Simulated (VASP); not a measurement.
The system is MoSe2.

```xyz
3
Lattice="1.6460 0.9503 6.4640 -1.6460 0.9503 6.4640 0.0000 -1.9006 6.4640" Properties=species:S:1:pos:R:3 pbc="T T T"
Mo    0.0000    0.0000   12.9286
Se    0.0000    0.0000    4.8551
Se    0.0000    0.0000    8.0806
```

Measurements of this composition are mostly on another form, of space group No. 194.

* Program: VASP 6.6.1
* Task: relaxation of cell and atoms
* Functional: PBE
* Potentials or basis: VASP PAW PBE potentials, release 64 (Mo_sv, Se)
* Cutoff: 520 eV
* k mesh: 9 × 9 × 9
* Occupations: gaussian, width 0.1 eV
* Spin: no spin polarisation

At the start: pressure 8.0 GPa; volume 20.22 Å³/atom.

Problem. Where does the relaxation end?

Solution. Over 30 steps the energy falls by 40.0 meV/atom and the volume is 23.06 Å³/atom (+14.0 %); space group R3m (No. 160, to 0.05 Å).

The path:
```
step  energy change (eV)  largest force (eV/Å)  pressure (GPa)  volume (Å³)
   1              0.0000                1.1657            7.98        60.67
   2              0.2344                1.9217          -10.97        69.92
   3             -0.0956                0.1600           -0.30        63.69
   4             -0.0958                0.1154            0.01        63.56
   5             -0.0958                0.0952            0.14        63.50
   6             -0.0978                0.1040            0.22        63.57
   7             -0.1009                0.1972            0.47        63.79
   8             -0.1022                0.1824            0.37        63.98
   9             -0.1056                0.1629            0.10        64.53
  10             -0.1093                0.2798           -0.36        65.63
  11             -0.1096                0.3284           -0.55        66.10
  12             -0.1107                0.3098           -0.47        66.23
  13             -0.1133                0.2672           -0.24        66.62
  14             -0.1160                0.1785            0.26        67.40
  15             -0.1161                0.1880            0.40        67.62
  16             -0.1176                0.0942            0.17        68.02
  17             -0.1184                0.1283           -0.17        68.66
  18             -0.1190                0.0975           -0.18        68.78
  19             -0.1196                0.0798           -0.18        69.06
  20             -0.1198                0.0205            0.16        68.99
  21             -0.1198                0.0252            0.09        69.00
  22             -0.1199                0.0130            0.08        69.07
  23             -0.1199                0.0041            0.05        69.15
  24             -0.1199                0.0019            0.05        69.14
  25             -0.1199                0.0006            0.05        69.13
  26             -0.1199                0.0010            0.08        69.14
  27             -0.1199                0.0018            0.05        69.14
  28             -0.1199                0.0120           -0.03        69.19
  29             -0.1199                0.0100           -0.03        69.18
  30             -0.1199                0.0080           -0.01        69.18
```

Final structure:
```
CELL_PARAMETERS angstrom
1.66185 0.95947 7.23083
-1.66185 0.95947 7.23083
0.00000 -1.91894 7.23083
ATOMIC_POSITIONS crystal
Mo 0.66681 0.66681 0.66681
Se 0.25650 0.25650 0.25650
Se 0.41046 0.41046 0.41046
```

Caveat: the volume moved by +14 % from the deposited cell, more than functionals usually miss.

Cost: the PBE cell relaxation behind this (3 atoms in its input) took 23 min (wall time) on one MPI rank of Intel Xeon 6975P-C (Granite Rapids). Launch command: `mpirun -np 1 vasp_std > vasp.out`. The host was shared with other jobs, which can slow a run.
